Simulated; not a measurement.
Predict the output of the script below (unnamed code through its Python package).

The script, `sns_xc.py`:
```python
"""One structure of SnS under several functionals."""

import dft as az

crystal = (
    az.Lattice.fcc(6.530284)
    .space_group(216)
    .atom("Sn", (0.0, 0.0, 0.0))
    .atom("S", (0.25, 0.25, 0.25))
    .primitive()
)

model = crystal.calculation()
model = model.basis(510)
model = model.kpoints(mesh=(6, 6, 6))
model = model.occupations("Fixed")
model = model.band_table()

rows = []
for value in ["lda", "pbesol", "blyp"]:
    summary = model.functional(value).run().report
    rows.append((value, summary["free_energy_ev"] / len(summary["lattice"]["sites"]), summary["n_iterations"], summary["gap_by_band_count_ev"], summary["n_kpoints"]))

print("  functional   F/atom (eV)    iterations  gap by band count (eV)      k-points")
for row in rows:
    print(f"{str(row[0]):>12s}  {row[1]:12.5f}  {row[2]:12d}  {row[3]:22.3f}  {row[4]:12d}")
```

```console
$ python sns_xc.py
  functional   F/atom (eV)    iterations  gap by band count (eV)      k-points
         lda   -3374.57950             6                   0.198            16
      pbesol   -3417.43773             6                   0.236            16
        blyp   -3473.91631             7                   0.386            16
```

Notes:
- Semilocal gaps usually lie well under measured ones.
- The structure comes from a database of computed cells and needn't be a stable or known phase.
- Gaps and levels are Kohn-Sham values on a finite set of k-points, without spin-orbit coupling.
- Total energies of different functionals can't be compared; pressures, moments and gaps at this one structure can.
- Finished in 7 s on 1 thread of Arm Neoverse V1, with other jobs on the host, peak memory 0.38 GiB.
